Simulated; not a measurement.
# TaF3 (Pm-3m): a series of runs

Aim: see how the results for TaF3 move with the level of theory and the settings. Levels: PBE, PBE+D3(BJ), PBE+D3(BJ)-ATM, PBE+D4. Tasks: relaxation of cell and atoms.

All numbers are computed with an electronic-structure code; they aren't measurements. Logs are shortened: lines on timing, memory, paths and dates and some standing lists are left out, and cuts for length are marked.

## Step 1: Starting point

Symmetry: Pm-3m, No. 221, cubic system. The conventional cell has a = 3.901 Å, b = 3.901 Å, c = 3.901 Å, α = 90.00°, β = 90.00°, γ = 90.00°. Around Ta (site symmetry m-3m) lie 6 F at 1.95 Å. Around F (site symmetry 4/mmm) lie 2 Ta at 1.95 Å.

## Step 2: Relaxation of cell and atoms, PBE

Input file input.yaml:

```yaml
crystal:
  lattice:
    - [3.9012, 0.0, 0.0]
    - [0.0, 3.9012, 0.0]
    - [0.0, 0.0, 3.9012]
  atoms:
    - { symbol: Ta, position: [0.0, 0.0, 0.0] }
    - { symbol: F, position: [0.0, 0.0, 0.5] }
    - { symbol: F, position: [0.0, 0.5, 0.0] }
    - { symbol: F, position: [0.5, 0.0, 0.0] }
hamiltonian:
  xc: pbe
  pseudopotentials: { kind: paw }
kpoints:
  mp_grid: { grid: [7, 7, 7] }
scf:
  occupations: { method: fermi_dirac, width: 0.05 }
output:
  forces: true
  stress: true
  eigenvalues: true
relax:
  f_tol: 0.01
  max_steps: 40
  cell: { stress_tol: 0.05 }
```

Potentials or basis: built-in PAW.

On the command line:

```bash
$ dft run input.yaml --threads 2 --pin off --max-ram 5632MiB --backend cpu --events-out ev --progress --plain --runs-dir out
```

The log of the run:

```text
Warning: RAYON_NUM_THREADS=2 ignored (pool sized by the plan → 2); use --threads N
Engine: dft, aarch64-unknown-linux-gnu
Pseudopotentials: kind: paw
Pseudopotential: Ta, paw, valence charge 13, recommended cutoff 420 eV (normal), Ta.paw
Pseudopotential: F, paw, valence charge 7, recommended cutoff 420 eV (normal), F.paw
Functional definition: PBE
  parameter kappa = 0.804
  parameter beta = 0.06672455060314922
  exchange = pbe_x(kappa = kappa, mu = beta*pi^2/3)
  correlation = pbe_c(beta = beta)
Crystal: 4 atoms, lattice volume = 59.374 Å³
Basis set: ecut = 420 eV, 1189 PW (Γ), exchange–correlation on 54×54×54 points (8 copies of the dense FFT grid, shifted against one another)
Bands: 21, of which v1, the nominal top of the filled ones, is band 17 counted from 1 (16 counted from 0)
Symmetry: 48 space group operations
Space group: Pm-3m (ITA 221), of the structure as read, at distance tolerance 3.9e-5 Å
k-points: 20 of 343
Non-local potential: Ta, projectors of the file, l = 0: 3, l = 1: 2, l = 2: 2, l = 3: 1
Non-local potential: F, projectors of the file, l = 0: 2, l = 1: 2, l = 2: 1
PAW form: soft (Blöchl's): semilocal exchange-correlation on the pseudo side does not see the compensation charge
PAW one-centre angular grid: Ta, 590 points (default); XC on 64 Gauss nodes
PAW one-centre angular grid: F, 110 points (default); XC on 64 Gauss nodes
Initial density: superposition of atomic densities (neutral atoms: chi_scale 0, normalization atom), corrected by the library's trained network
Initial wavefunctions: pseudopotential atomic-orbital guess
Functional: x = pbe(κ = 0.804, μ = 0.2195149727645171), c = pbe(β = 0.06672455060314922)
SCF iter   1: F=—  HF=-12357.793359 eV  |F-HF|=—  |Δ(HF+E_count)|=         —  Δρ=2.77e-3  dr2=4.88e-3  ethr=1.77e-3  ⟨swp⟩=6.0  Hψ=2026  notcnv=0
preconditioner: auto → LDOS  [metal: Δε(μ)=0.029 eV  Ē_g=11.186 eV  σ=0.050 eV  W_gap=0.14  n_scr=18 (ndim 8)  ℏωp=21.6 eV  f_vac=0.260  D(μ)=4.33/eV (n_scr^D=56)  β→1.0]
SCF iter   2: F=—  HF=-12357.793709 eV  |F-HF|=—  |Δ(HF+E_count)|=   3.50e-4  Δρ=1.26e-3  dr2=1.28e-3  ethr=1.43e-5  ⟨swp⟩=2.0  Hψ=670  notcnv=0  defer=1
SCF iter   3: F=—  HF=-12357.793521 eV  |F-HF|=—  |Δ(HF+E_count)|=   1.87e-4  Δρ=9.59e-4  dr2=4.16e-4  ethr=3.75e-6  ⟨swp⟩=2.6  Hψ=744  notcnv=0  defer=1
SCF iter   4: F=—  HF=-12357.793430 eV  |F-HF|=—  |Δ(HF+E_count)|=   9.13e-5  Δρ=1.95e-4  dr2=1.56e-5  ethr=1.22e-6  ⟨swp⟩=2.1  Hψ=630  notcnv=0  defer=1
SCF iter   5: F=—  HF=-12357.791708 eV  |F-HF|=—  |Δ(HF+E_count)|=   1.72e-3  Δρ=5.64e-5  dr2=7.12e-7  ethr=4.59e-8  ⟨swp⟩=2.0  Hψ=779  notcnv=0  defer=1
SCF iter   6: F=-12357.791709 eV  HF=-12357.791709 eV  |F-HF|=7.29e-9  |Δ(HF+E_count)|=   4.25e-7  Δρ=7.68e-6  dr2=2.33e-8  ethr=2.94e-10  ⟨swp⟩=6.8  Hψ=1993  notcnv=0
SCF 1 converged in 6 iterations: F = -12357.791709 eV  dr2 = 2.33e-8
relax step   1: F+E_penalty+E_count = -12357.79170890 eV  Δ(F+E_penalty+E_count) = +0.000e0 eV  max|allowed force component| = 6.771e-29 eV/Å  Δτ_max = 0.0000 Å  P = +25.708 GPa  Ω = 59.374 Å³  (6 SCF iters, dr2 threshold 1.00e-7 eV, accepted)
Crystal: 4 atoms, lattice volume = 67.821 Å³
Basis set: ecut = 420 eV, 1357 PW (Γ), exchange–correlation on 54×54×54 points (8 copies of the dense FFT grid, shifted against one another)
Initial density: handed on by an earlier stage of this run
Initial wavefunctions: those handed on with the density
iter 1 solved again at ethr=1.03e-3 eV; its pass at ethr=3.10e-3 eV (dr2=3.51e-1 eV) is discarded
SCF iter   1: F=—  HF=-12358.569442 eV  |F-HF|=—  |Δ(HF+E_count)|=         —  Δρ=1.53e-2  dr2=3.50e-1  ethr=1.03e-3  ⟨swp⟩=1.0  Hψ=2728  notcnv=0
preconditioner: auto → LDOS  [metal: Δε(μ)=0.002 eV  Ē_g=10.325 eV  σ=0.050 eV  W_gap=0.01  n_scr=18 (ndim 8)  ℏωp=20.2 eV  f_vac=0.311  D(μ)=4.63/eV (n_scr^D=56)  β→1.0]
SCF iter   2: F=—  HF=-12358.462530 eV  |F-HF|=—  |Δ(HF+E_count)|=   1.07e-1  Δρ=1.28e-2  dr2=1.05e-1  ethr=1.03e-3  ⟨swp⟩=2.6  Hψ=771  notcnv=0
SCF iter   3: F=—  HF=-12358.447918 eV  |F-HF|=—  |Δ(HF+E_count)|=   1.46e-2  Δρ=6.26e-3  dr2=2.86e-2  ethr=3.08e-4  ⟨swp⟩=2.0  Hψ=725  notcnv=0
SCF iter   4: F=—  HF=-12358.440268 eV  |F-HF|=—  |Δ(HF+E_count)|=   7.65e-3  Δρ=1.61e-3  dr2=1.55e-3  ethr=8.40e-5  ⟨swp⟩=3.0  Hψ=812  notcnv=0
[... 77 lines left out ...]
SCF iter   3: F=—  HF=-12358.537022 eV  |F-HF|=—  |Δ(HF+E_count)|=   1.05e-7  Δρ=2.34e-5  dr2=4.33e-7  ethr=3.43e-9  ⟨swp⟩=2.3  Hψ=547  notcnv=0
SCF iter   4: F=—  HF=-12358.537022 eV  |F-HF|=—  |Δ(HF+E_count)|=   9.24e-8  Δρ=1.06e-5  dr2=3.73e-8  ethr=1.27e-9  ⟨swp⟩=2.2  Hψ=662  notcnv=0
SCF iter   5: F=—  HF=-12358.537022 eV  |F-HF|=—  |Δ(HF+E_count)|=   4.59e-9  Δρ=5.86e-6  dr2=1.02e-8  ethr=2.29e-11  ⟨swp⟩=5.8  Hψ=1812  notcnv=0
SCF iter   6: F=-12358.537022 eV  HF=-12358.537022 eV  |F-HF|=6.37e-11  |Δ(HF+E_count)|=   2.54e-9  Δρ=7.45e-7  dr2=1.03e-10  ethr=2.29e-11  ⟨swp⟩=4.8  Hψ=1480  notcnv=0
SCF 9 converged in 6 iterations: F = -12358.537022 eV  dr2 = 1.03e-10
relax step   9: F+E_penalty+E_count = -12358.53702154 eV  Δ(F+E_penalty+E_count) = +1.115e-4 eV  max|allowed force component| = 1.614e-29 eV/Å  Δτ_max = 0.0000 Å  P = +0.001 GPa  Ω = 70.217 Å³  energy of the carried Pulay correction = -1.178e-4 eV  (6 SCF iters, dr2 threshold 7.77e-9 eV, accepted)
iter 1 solved again at ethr=1.21e-8 eV; its pass at ethr=3.10e-3 eV (dr2=4.10e-6 eV) is discarded
SCF iter   1: F=—  HF=-12358.538435 eV  |F-HF|=—  |Δ(HF+E_count)|=         —  Δρ=3.45e-5  dr2=2.76e-7  ethr=1.21e-8  ⟨swp⟩=3.6  Hψ=3230  notcnv=0
preconditioner: auto → LDOS  [metal: Δε(μ)=0.020 eV  Ē_g=9.783 eV  σ=0.050 eV  W_gap=0.10  n_scr=18 (ndim 8)  ℏωp=19.8 eV  f_vac=0.309  D(μ)=5.01/eV (n_scr^D=56)  β→1.0]
SCF iter   2: F=—  HF=-12358.537113 eV  |F-HF|=—  |Δ(HF+E_count)|=   1.32e-3  Δρ=4.02e-5  dr2=3.81e-7  ethr=8.11e-10  ⟨swp⟩=3.5  Hψ=1055  notcnv=0
SCF iter   3: F=—  HF=-12358.537113 eV  |F-HF|=—  |Δ(HF+E_count)|=   4.85e-8  Δρ=1.75e-5  dr2=5.74e-8  ethr=8.11e-10  ⟨swp⟩=2.0  Hψ=612  notcnv=0
SCF iter   4: F=—  HF=-12358.537113 eV  |F-HF|=—  |Δ(HF+E_count)|=   2.82e-8  Δρ=1.18e-5  dr2=3.05e-8  ethr=1.69e-10  ⟨swp⟩=1.0  Hψ=420  notcnv=0
SCF iter   5: F=—  HF=-12358.537113 eV  |F-HF|=—  |Δ(HF+E_count)|=   1.11e-8  Δρ=6.05e-6  dr2=8.75e-9  ethr=8.96e-11  ⟨swp⟩=1.0  Hψ=420  notcnv=0
SCF iter   6: F=—  HF=-12358.537113 eV  |F-HF|=—  |Δ(HF+E_count)|=   1.46e-9  Δρ=4.61e-6  dr2=5.02e-9  ethr=2.57e-11  ⟨swp⟩=1.0  Hψ=420  notcnv=0
SCF iter   7: F=—  HF=-12358.537113 eV  |F-HF|=—  |Δ(HF+E_count)|=   1.61e-9  Δρ=2.25e-6  dr2=1.17e-9  ethr=1.48e-11  ⟨swp⟩=2.0  Hψ=691  notcnv=0
SCF iter   8: F=—  HF=-12358.537113 eV  |F-HF|=—  |Δ(HF+E_count)|=  3.95e-10  Δρ=1.12e-6  dr2=2.91e-10  ethr=3.44e-12  ⟨swp⟩=1.1  Hψ=423  notcnv=0
SCF iter   9: F=-12358.537113 eV  HF=-12358.537113 eV  |F-HF|=7.28e-12  |Δ(HF+E_count)|=  1.29e-10  Δρ=2.24e-7  dr2=1.19e-11  ethr=1.00e-12  ⟨swp⟩=3.0  Hψ=1737  notcnv=0
SCF 10 converged in 9 iterations: F = -12358.537113 eV  dr2 = 1.19e-11
relax step  10: F+E_penalty+E_count = -12358.53711348 eV  Δ(F+E_penalty+E_count) = -9.194e-5 eV  max|allowed force component| = 8.382e-30 eV/Å  Δτ_max = 0.0000 Å  P = +0.002 GPa  Ω = 70.217 Å³  stress off target by 1.52e-3 GPa  SCF on the basis re-selected at this cell (its energy is not comparable with the rows above)  (9 SCF iters)
basis re-selected at this cell: Δ(F+E_penalty+E_count) = -9.194e-5 eV, ΔP = +0.001 GPa vs the last step (what re-selecting the basis moved, of the pressure what is left beyond the Pulay correction that the steps carried, after the strain that the cell walked since its last selection, with what the two solves' SCF thresholds leave and, on support functions, any second-order correction that the steps lacked; it is no measure of the basis error at this ecutwfc). This SCF's stress stands 1.52e-3 GPa from its target on what of the cell is left free (relax.cell.stress_tol is 5.00e-2 GPa) and its largest allowed force component is 8.38e-30 eV/Å (relax.f_tol is 1.00e-2 eV/Å): within both
SCF converged after 9 iterations
Free energy (F): -12358.537113 eV
Harris-Foulkes:  -12358.537113 eV  (|F-HF|=7.28e-12)
Internal energy: -12358.499283 eV  (E = F + TS)
E sigma→0 (E₀):  -12358.518198 eV
Entropy (-TS):   -0.037830 eV (-9.458 meV/atom)
Fermi energy:    7.729855 eV
--- Per-component energies (eV) ---
  E_band       = -425.150346
  E_kinetic    = 986.309300
  E_local      = -3513.849973  (includes V_loc(G=0)·N_el)
  E_nonlocal   = 234.628214
  E_hartree    = 1343.053455
  E_xc         = -455.104906
  E_vxc        = -507.100930  (∫ρ·V_xc dr)
  E_paw        = -8998.540767  (= ΣΔE_a)
  E_vpaw       = -311.250244  (= ΣTr[D̂ρ^β])
  E_aug_tail   = 0.006454  (compensation charges beyond the density's cutoff)
  E_ewald      = -1955.001062
  E_smearing   = -0.037830  (= −TS)
  E_closure    = 0.000000  (closes the sum)
  Σ components = -12358.537113   (vs F -12358.537113, Δ=0.00e0)
--- Forces (eV/Å), atoms counted from 1 ---
  atom   1  Ta     0.00000000     0.00000000    -0.00000000
  atom   2  F      0.00000000     0.00000000     0.00000000
  atom   3  F      0.00000000     0.00000000    -0.00000000
  atom   4  F     -0.00000000     0.00000000     0.00000000
  max |Σ_I F_I| component: 1.70e-29 eV/Å
--- Stress (GPa, compression-positive) ---
        0.001519      -0.000000       0.000000
       -0.000000       0.001519       0.000000
        0.000000       0.000000       0.001519
  P = ⅓ Tr σ = 0.0015 GPa (0.015 kbar)
--- Band table (eV; the first three rows and the last of 20) ---
  k-point 0: bands = ["-62.5132", "-29.1398", "-29.1398", "-29.1398", "-19.9201", "-19.6526", "-19.6526", "-1.4973", "-1.4973", "-1.4973", "-0.3967", "-0.3967", "-0.3967", "-0.3373", "-0.3373", "-0.3373", "6.8249", "6.8249", "6.8249", "7.6063", "9.5369"]
  k-point 1: bands = ["-62.5131", "-29.1707", "-29.1393", "-29.1393", "-19.8811", "-19.6519", "-19.5726", "-1.8361", "-1.4815", "-1.4815", "-0.5671", "-0.4751", "-0.4751", "-0.3628", "-0.3628", "-0.3556", "6.8358", "7.0429", "7.0429", "7.8822", "9.5524"]
  k-point 2: bands = ["-62.5129", "-29.2386", "-29.1383", "-29.1383", "-19.8418", "-19.6504", "-19.3384", "-2.6585", "-1.4337", "-1.4337", "-0.7690", "-0.7049", "-0.7049", "-0.3961", "-0.3650", "-0.3650", "6.8607", "7.5334", "7.5334", "8.5292", "9.5863"]
  k-point 19: bands = ["-62.5117", "-29.2866", "-29.2864", "-29.2864", "-19.1289", "-19.1145", "-19.1145", "-3.4683", "-3.1846", "-3.1846", "-1.9150", "-1.8988", "-1.8988", "0.1270", "0.1270", "0.1418", "8.8923", "8.9115", "8.9115", "12.2685", "13.2279"]
--- Relaxed structure (7 steps of the walk, 7 accepted, 3 SCFs on fresh bases) ---
  F+E_penalty+E_count = -12358.53711348 eV   max|allowed force component| = 8.382e-30 eV/Å   (the final SCF, on the basis selected at the relaxed cell)
  cell:  # Å, volume = 70.2169 Å³
    - [4.125538070177639, -6.788903053965005e-33, 3.691365726742202e-34]
    - [-2.16667118743564e-33, 4.125538070177639, 7.7037197775489426e-34]
    - [-6.580260643323056e-34, 7.7037197775489426e-34, 4.125538070177639]
  atoms:
    - { symbol: Ta, position: [6.582350539617552e-35, -3.1266165063191824e-34, -1.1519113444334812e-34] }
    - { symbol: F, position: [6.582350539622523e-35, -3.1266165063189173e-34, 0.49999999999999994] }
    - { symbol: F, position: [-1.9747051618856397e-34, 0.49999999999999994, -1.151911344433369e-34] }
    - { symbol: F, position: [0.49999999999999994, 4.113969087261805e-34, -1.1519113444333503e-34] }
```

Wall time 11 s (2 threads of Arm Neoverse V1, shared host); peak memory 0.33 GiB.

Results:

* Free energy: -12358.5371 eV
* Relaxed volume: 17.55 Å³/atom
* Relaxed cell: a = 4.126 Å, b = 4.126 Å, c = 4.126 Å, α = 90.00°, β = 90.00°, γ = 90.00°
* Space group after relaxing (to 0.05 Å): Pm-3m (No. 221)
* Energy gained by relaxing: 186.4 meV/atom
* Ionic steps: 10
* Pressure after relaxing: 0.0 GPa
* Band gap on the k mesh: none (metal or under the smearing width)

The path:
| step | energy change (eV) | largest force (eV/Å) | volume (Å³) |
| --- | --- | --- | --- |
| 1 | 0.0000 | 0.0000 | 59.37 |
| 2 | -0.6465 | 0.0000 | 67.82 |
| 3 | -0.6504 | 0.0000 | 68.70 |
| 4 | -0.6501 | 0.0000 | 68.86 |
| 5 | -0.7367 | 0.0000 | 68.86 |
| 6 | -0.7414 | 0.0000 | 69.95 |
| 7 | -0.7408 | 0.0000 | 70.18 |
| 8 | -0.7454 | 0.0000 | 70.18 |
| 9 | -0.7453 | 0.0000 | 70.22 |
| 10 | -0.7454 | 0.0000 | 70.22 |

Final structure:
```yaml
crystal:
  lattice:
    - [4.12554, 0.00000, 0.00000]
    - [0.00000, 4.12554, 0.00000]
    - [0.00000, 0.00000, 4.12554]
  atoms:
    - { symbol: Ta, position: [0.00000, 0.00000, 0.00000] }
    - { symbol: F, position: [0.00000, 0.00000, 0.50000] }
    - { symbol: F, position: [0.00000, 0.50000, 0.00000] }
    - { symbol: F, position: [0.50000, 0.00000, 0.00000] }
```

Levels at points of the mesh, in eV from the Fermi level:
```tsv
k point	band 15	band 16	band 17	band 18	band 19	band 20
(0.00, 0.00, 0.00)	-8.07	-8.07	-0.90	-0.90	-0.90	-0.12
```

Caveat: the volume moved by over 15 %; the plane-wave basis is chosen anew once the cell has moved, so the energies of steps on either side of that aren't comparable; the pressure holds a Pulay correction of +0.5 GPa for the finite cutoff.

## Step 3: Relaxation of cell and atoms, PBE+D3(BJ)

input.yaml: that of step 2 with these lines changed.

```diff
@@ -13,2 +13,3 @@
   pseudopotentials: { kind: paw }
+  dispersion: d3bj
 kpoints:
```

Potentials or basis: built-in PAW.

On the command line:

```bash
$ dft run input.yaml --threads 2 --pin off --max-ram 5632MiB --backend cpu --events-out ev --progress --plain --runs-dir out
```

The log of the run:

```text
Warning: RAYON_NUM_THREADS=2 ignored (pool sized by the plan → 2); use --threads N
[... 9 set-up lines as earlier in the session ...]
Crystal: 4 atoms, lattice volume = 59.374 Å³
Basis set: ecut = 420 eV, 1189 PW (Γ), exchange–correlation on 54×54×54 points (8 copies of the dense FFT grid, shifted against one another)
Bands: 21, of which v1, the nominal top of the filled ones, is band 17 counted from 1 (16 counted from 0)
[... 2 set-up lines as earlier in the session ...]
k-points: 20 of 343
[... 2 set-up lines as earlier in the session ...]
[... 113 lines left out ...]
  E_vxc        = -507.336221  (∫ρ·V_xc dr)
  E_paw        = -8998.685765  (= ΣΔE_a)
  E_vpaw       = -311.419407  (= ΣTr[D̂ρ^β])
  E_aug_tail   = 0.006539  (compensation charges beyond the density's cutoff)
  E_ewald      = -1961.732914
  E_disp       = -0.413852  (pairwise vdW)
  E_smearing   = -0.037520  (= −TS)
  E_closure    = 0.000000  (closes the sum)
  Σ components = -12358.948528   (vs F -12358.948528, Δ=0.00e0)
--- Forces (eV/Å), atoms counted from 1 ---
  atom   1  Ta    -0.00000000     0.00000000    -0.00000000
  atom   2  F     -0.00000000    -0.00000000    -0.00000000
  atom   3  F      0.00000000    -0.00000000     0.00000000
  atom   4  F      0.00000000    -0.00000000    -0.00000000
  max |Σ_I F_I| component: 3.05e-29 eV/Å
--- Stress (GPa, compression-positive) ---
        0.047725       0.000000      -0.000000
        0.000000       0.047725      -0.000000
       -0.000000      -0.000000       0.047725
  P = ⅓ Tr σ = 0.0477 GPa (0.477 kbar)
--- Band table (eV; the first three rows and the last of 20) ---
  k-point 0: bands = ["-62.3538", "-28.9928", "-28.9928", "-28.9928", "-19.8596", "-19.5891", "-19.5891", "-1.4101", "-1.4101", "-1.4101", "-0.3183", "-0.3183", "-0.3183", "-0.2625", "-0.2625", "-0.2625", "6.9571", "6.9571", "6.9571", "7.7357", "9.7316"]
  k-point 1: bands = ["-62.3537", "-29.0256", "-28.9923", "-28.9923", "-19.8195", "-19.5884", "-19.5052", "-1.7524", "-1.3942", "-1.3942", "-0.4942", "-0.3994", "-0.3994", "-0.2870", "-0.2870", "-0.2808", "6.9683", "7.1794", "7.1794", "8.0137", "9.7476"]
  k-point 2: bands = ["-62.3534", "-29.0975", "-28.9912", "-28.9912", "-19.7800", "-19.5868", "-19.2596", "-2.5890", "-1.3458", "-1.3458", "-0.6999", "-0.6338", "-0.6338", "-0.3221", "-0.2881", "-0.2881", "6.9939", "7.6799", "7.6799", "8.6710", "9.7825"]
  k-point 19: bands = ["-62.3522", "-29.1482", "-29.1481", "-29.1481", "-19.0402", "-19.0256", "-19.0256", "-3.4009", "-3.1328", "-3.1328", "-1.8651", "-1.8489", "-1.8489", "0.2097", "0.2097", "0.2245", "9.0656", "9.0857", "9.0857", "12.3740", "13.4676"]
--- Relaxed structure (6 steps of the walk, 6 accepted, 2 SCFs on fresh bases) ---
  F+E_penalty+E_count = -12358.94852845 eV   max|allowed force component| = 2.337e-29 eV/Å   (the final SCF, on the basis selected at the relaxed cell)
  cell:  # Å, volume = 69.4965 Å³
    - [4.111380937489061, 4.365441207277734e-33, -2.5679065925163143e-34]
    - [3.851859888774472e-33, 4.111380937489061, -2.407412430484045e-34]
    - [0.0, -2.407412430484045e-34, 4.111380937489061]
  atoms:
    - { symbol: Ta, position: [1.97470516188601e-34, -1.9747051618855965e-34, -9.05073199197694e-35] }
    - { symbol: F, position: [-3.2911752698095677e-34, -3.291175269809939e-34, 0.49999999999999994] }
    - { symbol: F, position: [-6.582350539618669e-35, 0.49999999999999994, -1.234190726178612e-34] }
    - { symbol: F, position: [0.49999999999999994, 2.3038226888671137e-34, -1.2341907261786304e-34] }
```

Run time: 7.9 s. Hardware: 2 threads of Arm Neoverse V1, shared host; peak memory 0.34 GiB.

Results:

```
Free energy                            : -12358.9485 eV
Relaxed volume                         : 17.37 Å³/atom
Relaxed cell                           : a = 4.111 Å, b = 4.111 Å, c = 4.111 Å, α = 90.00°, β = 90.00°, γ = 90.00°
Space group after relaxing (to 0.05 Å) : Pm-3m (No. 221)
Energy gained by relaxing              : 166.0 meV/atom
Ionic steps                            : 8
Pressure after relaxing                : 0.0 GPa
Band gap on the k mesh                 : none (metal or under the smearing width)
```

The path:
```tsv
step	energy change (eV)	largest force (eV/Å)	volume (Å³)
1	0.0000	0.0000	59.37
2	-0.5756	0.0000	67.32
3	-0.5791	0.0000	68.17
4	-0.5788	0.0000	68.31
5	-0.6568	0.0000	68.31
6	-0.6605	0.0000	69.29
7	-0.6599	0.0000	69.50
8	-0.6639	0.0000	69.50
```

Final structure:
```cif
data_structure
_symmetry_space_group_name_H-M 'P 1'
_symmetry_Int_Tables_number 1
_cell_length_a 4.1114
_cell_length_b 4.1114
_cell_length_c 4.1114
_cell_angle_alpha 90.000
_cell_angle_beta 90.000
_cell_angle_gamma 90.000
_cell_volume 69.50
loop_
_atom_site_label
_atom_site_type_symbol
_atom_site_fract_x
_atom_site_fract_y
_atom_site_fract_z
_atom_site_occupancy
Ta1 Ta 0.00000 0.00000 0.00000 1
F1 F 0.00000 0.00000 0.50000 1
F2 F 0.00000 0.50000 0.00000 1
F3 F 0.50000 0.00000 0.00000 1
```

Caveat: the volume moved by over 15 %; the plane-wave basis is chosen anew once the cell has moved, so the energies of steps on either side of that aren't comparable; the pressure holds a Pulay correction of +0.5 GPa for the finite cutoff; pairwise dispersion overbinds metals, which lowers pressure and volume. Spin-orbit coupling is left out, which matters for the levels of Ta.

[end of part 1 of 2]
